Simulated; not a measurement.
# PdRh (R-3m): single point with PBEsol

Aim: the single point of PdRh with PBEsol.

Everything below comes from runs of the program. Logs are shortened: lines on timing, memory, paths and dates and some standing lists are left out, and cuts for length are marked.

### 1 The undisturbed crystal

The structure is trigonal, space group R-3m (No. 166). Conventional cell: a = 2.758 Å, b = 2.758 Å, c = 13.486 Å, α = 90.00°, β = 90.00°, γ = 120.00°. Pd (site symmetry -3m) is surrounded by 6 Rh at 2.75 Å and 6 Pd at 2.76 Å. Around Rh (site symmetry -3m) lie 6 Pd at 2.75 Å and 6 Rh at 2.76 Å.

The cell comes from a database or a generator and needn't be the stable form of this composition.

### 2 Single point, PBEsol (strain_xy = 0)

Input file input.yaml:

```yaml
crystal:
  lattice:
    - [1.3792149729, 0.7962901359, 4.4952460509]
    - [-1.3792149729, 0.7962901359, 4.4952460509]
    - [0.0, -1.5925802718, 4.4952460509]
  atoms:
    - { symbol: Pd, position: [0.0, 0.0, 0.0] }
    - { symbol: Rh, position: [0.5, 0.5, 0.5] }
kpoints:
  mp_grid: { grid: [11, 11, 11] }
scf:
  occupations: { method: fermi_dirac, width: 0.05 }
hamiltonian:
  xc: pbesol
  pseudopotentials: { kind: all_electron, lapw: { basis_error: 0.001 } }
output:
  forces: true
  stress: true
  eigenvalues: true
```

Potentials or basis: all-electron LAPW, scalar-relativistic.

Run with:

```bash
dft run input.yaml --threads 1 --pin off --max-ram 3072MiB --backend cpu --events-out ev --progress --plain --runs-dir out
```

Log:

```text
Warning: RAYON_NUM_THREADS=1 ignored (pool sized by the plan → 1); use --threads N
LAPW: plane waves up to 8.343 Å⁻¹, error target 1.0e-3 eV per atom; small_component_spin mean_spin; Rh in spheres of 1.375 Å, 27 of its electrons in bands, Dirac shells []; Pd in spheres of 1.379 Å, 28 of its electrons in bands, Dirac shells [] (how accurate: hamiltonian.pseudopotentials.lapw.basis_error, Limitations)
Engine: dft, x86_64-unknown-linux-gnu
Pseudopotentials: kind: all_electron
Pseudopotential: Pd, LAPW, valence charge 28, lapw/all_electron/scalar/gaussian/Pd, Koelling and Harmon's equation, gaussian nucleus
Pseudopotential: Rh, LAPW, valence charge 27, lapw/all_electron/scalar/gaussian/Rh, Koelling and Harmon's equation, gaussian nucleus
Functional definition: PBEsol
  exchange = pbesol_x
  correlation = pbesol_c
Crystal: 2 atoms, lattice volume = 29.622 Å³
Basis set: ecut = 265.1966754778477 eV, 287 PW (Γ), FFT grids on a1−a3, a2−a3, a3, exchange–correlation at level 2
Bands: 33, of which v1, the nominal top of the filled ones, is band 28 counted from 1 (27 counted from 0)
Symmetry: 12 space group operations
Space group: R-3m (ITA 166), of the structure as read, at distance tolerance 3.1e-5 Å
k-points: 146 of 1331
Non-local potential: Pd, projectors of the file, none
Non-local potential: Rh, projectors of the file, none
Initial density: superposition of atomic densities (chi_scale 0.1, normalization cell, long waves kept (reshape's long-wave potential 0.00 eV rms))
Initial wavefunctions: plane waves of lowest kinetic energy (no species holds an atomic orbital)
Functional: x = pbesol(κ = 0.804, μ = 0.12345679012345678), c = pbesol(β = 0.046)
iter 1 solved again at ethr=2.95e-2 eV; its pass at ethr=1.00e-1 eV (dr2=1.62e1 eV) is discarded
SCF iter   1: F=—  HF=-267367.503646 eV  |F-HF|=—  |Δ(HF+E_count)|=         —  Δρ=1.31e-1  dr2=1.62e1  ethr=2.95e-2  ⟨swp⟩=2.0  Hψ=28911  notcnv=0
preconditioner: auto → Kerker (q_TF=auto, 3.025 Å⁻¹)  [metal: Δε(μ)=0.003 eV  Ē_g=10.173 eV  σ=0.050 eV  W_gap=0.01  n_scr=16 (ndim 8)  ℏωp=29.7 eV  f_vac=0.000  D(μ)=2.97/eV (n_scr^D=36)]
SCF iter   2: F=—  HF=-267374.140329 eV  |F-HF|=—  |Δ(HF+E_count)|=    6.64e0  Δρ=1.36e-1  dr2=1.52e1  ethr=2.95e-2  ⟨swp⟩=2.5  Hψ=13462  notcnv=0
SCF iter   3: F=—  HF=-267365.153001 eV  |F-HF|=—  |Δ(HF+E_count)|=    8.99e0  Δρ=6.55e-2  dr2=3.45e0  ethr=2.76e-2  ⟨swp⟩=2.0  Hψ=13295  notcnv=0
SCF iter   4: F=—  HF=-267364.098868 eV  |F-HF|=—  |Δ(HF+E_count)|=    1.05e0  Δρ=7.01e-2  dr2=5.15e0  ethr=6.28e-3  ⟨swp⟩=2.2  Hψ=13320  notcnv=0
SCF iter   5: F=—  HF=-267363.819131 eV  |F-HF|=—  |Δ(HF+E_count)|=   2.80e-1  Δρ=5.16e-2  dr2=2.77e0  ethr=6.28e-3  ⟨swp⟩=2.0  Hψ=12315  notcnv=0
SCF iter   6: F=—  HF=-267363.509598 eV  |F-HF|=—  |Δ(HF+E_count)|=   3.10e-1  Δρ=2.33e-2  dr2=5.77e-1  ethr=5.04e-3  ⟨swp⟩=2.0  Hψ=12909  notcnv=0
iter 7 solved again at ethr=4.15e-5 eV; its pass at ethr=1.05e-3 eV (dr2=2.28e-2 eV) is discarded
SCF iter   7: F=—  HF=-267363.448385 eV  |F-HF|=—  |Δ(HF+E_count)|=         —  Δρ=4.51e-3  dr2=2.28e-2  ethr=4.15e-5  ⟨swp⟩=2.0  Hψ=24540  notcnv=0
the basis was enlarged: its passes take 621.0 KiB over the memory plan, 1 of 1 planned eigensolver slots
SCF iter   8: F=—  HF=-267363.450200 eV  |F-HF|=—  |Δ(HF+E_count)|=   1.81e-3  Δρ=5.74e-3  dr2=3.67e-2  ethr=4.15e-5  ⟨swp⟩=2.0  Hψ=14103  notcnv=0
SCF iter   9: F=—  HF=-267363.446774 eV  |F-HF|=—  |Δ(HF+E_count)|=   3.43e-3  Δρ=2.37e-3  dr2=4.85e-3  ethr=4.15e-5  ⟨swp⟩=2.0  Hψ=13359  notcnv=0
SCF iter  10: F=—  HF=-267363.445838 eV  |F-HF|=—  |Δ(HF+E_count)|=   9.37e-4  Δρ=5.02e-4  dr2=1.68e-4  ethr=8.82e-6  ⟨swp⟩=2.0  Hψ=14100  notcnv=0
SCF iter  11: F=—  HF=-267363.445804 eV  |F-HF|=—  |Δ(HF+E_count)|=   3.36e-5  Δρ=1.16e-4  dr2=4.10e-6  ethr=3.06e-7  ⟨swp⟩=2.0  Hψ=14104  notcnv=0
SCF iter  12: F=—  HF=-267363.445805 eV  |F-HF|=—  |Δ(HF+E_count)|=   4.81e-7  Δρ=7.20e-5  dr2=3.71e-6  ethr=7.45e-9  ⟨swp⟩=2.0  Hψ=14106  notcnv=0
SCF iter  13: F=-267363.445804 eV  HF=-267363.445804 eV  |F-HF|=3.43e-8  |Δ(HF+E_count)|=   4.51e-7  Δρ=1.59e-5  dr2=6.68e-8  ethr=6.74e-9  ⟨swp⟩=2.0  Hψ=14105  notcnv=0
SCF 1 converged in 13 iterations: F = -267363.445804 eV  dr2 = 6.68e-8
SCF converged after 13 iterations
Free energy (F): -267363.445804 eV
Harris-Foulkes:  -267363.445804 eV  (|F-HF|=3.43e-8)
Internal energy: -267363.412889 eV  (E = F + TS)
E sigma→0 (E₀):  -267363.429346 eV
Entropy (-TS):   -0.032915 eV (-16.458 meV/atom)
Fermi energy:    21.791609 eV
--- Per-component energies (eV) ---
  E_band       = -5971.036070
  E_kinetic    = 278751.414236
  E_xc         = -7569.598544
  E_electrostatic = -538545.228581  (all electrons and nuclei)
  E_smearing   = -0.032915  (= −TS)
  E_closure    = 0.000000  (closes the sum)
  E_atoms      = -267351.075886  (free atoms, spherical and without spin; not in F)
  Σ components = -267363.445804   (vs F -267363.445804, Δ=0.00e0)
  Basis errors (estimates in eV, not in F): energy 1.9e-4 per atom: plane waves 1.6e-4 (1.1e-4 summed), levels above the bands 1.4e-102, relativity 2.6e-8, radial functions 3.4e-5, core shells 1.6e-7; eigenvalues (radial functions only) 4.5e-6; not estimated: angular momenta, meshes, grids; target (lapw.basis_error) 1.0e-3; muffin-tin radii Rh 1.375 Å, Pd 1.379 Å
--- Forces (eV/Å), atoms counted from 1 ---
  atom   1  Pd    -0.00000000    -0.00000000    -0.00000000
  atom   2  Rh     0.00000000     0.00000000     0.00000000
  max |Σ_I F_I| component: 1.21e-29 eV/Å
--- Stress (GPa, compression-positive) ---
      -12.048287       0.000000      -0.000000
        0.000000     -12.048287       0.000000
       -0.000000       0.000000     -11.110193
  P = ⅓ Tr σ = -11.7356 GPa (-117.356 kbar)
--- Band table (eV; the first three rows and the last of 146) ---
  k-point 0: bands = ["-302.9438", "-302.9337", "-302.9337", "-302.8815", "-302.8815", "-274.8537", "-274.8537", "-274.8081", "-274.7941", "-274.7941", "-62.5507", "-56.5899", "-28.3813", "-28.0917", "-28.0917", "-24.4089", "-24.2788", "-24.2788", "14.3492", "16.2662", "18.7385", "18.7385", "18.9346", "18.9847", "18.9847", "20.6287", "20.6287", "22.0629", "22.0629", "22.5602", "29.3012", "37.4231", "38.1150"]
  k-point 1: bands = ["-302.9438", "-302.9337", "-302.9337", "-302.8815", "-302.8815", "-274.8537", "-274.8537", "-274.8081", "-274.7941", "-274.7941", "-62.5479", "-56.5856", "-28.3771", "-28.1164", "-28.0977", "-24.4056", "-24.3138", "-24.2872", "14.6263", "16.4746", "18.6029", "18.8168", "18.8914", "19.0470", "19.1158", "20.4426", "20.6780", "20.9085", "21.9820", "24.0025", "29.3300", "37.6752", "38.4210"]
  k-point 2: bands = ["-302.9438", "-302.9337", "-302.9337", "-302.8815", "-302.8815", "-274.8537", "-274.8537", "-274.8081", "-274.7941", "-274.7941", "-62.5404", "-56.5741", "-28.3658", "-28.1824", "-28.1139", "-24.4071", "-24.3968", "-24.3098", "15.3894", "16.9991", "18.2850", "18.4287", "19.2518", "19.2852", "19.4958", "19.7153", "20.3033", "20.8805", "21.7682", "25.7008", "29.5837", "36.9012", "38.9837"]
  k-point 145: bands = ["-302.9438", "-302.9337", "-302.9337", "-302.8815", "-302.8815", "-274.8537", "-274.8537", "-274.8081", "-274.7941", "-274.7941", "-62.5478", "-56.5859", "-28.3657", "-28.1166", "-28.0975", "-24.4218", "-24.3137", "-24.2876", "16.2403", "16.3869", "18.3554", "18.5598", "19.0941", "19.1626", "19.4227", "19.6592", "20.2270", "20.5566", "21.3390", "21.6162", "35.9867", "36.6867", "38.9260"]
```

Wall time 2.4 min (1 thread of Intel Xeon at 2.50GHz (Skylake/Cascade Lake), shared host); peak memory 0.64 GiB.

Results:

```yaml
Free_energy: -267363.4458 eV
Pressure: -11.7 GPa
Band_gap_on_the_k_mesh: none (metal or under the smearing width)
```
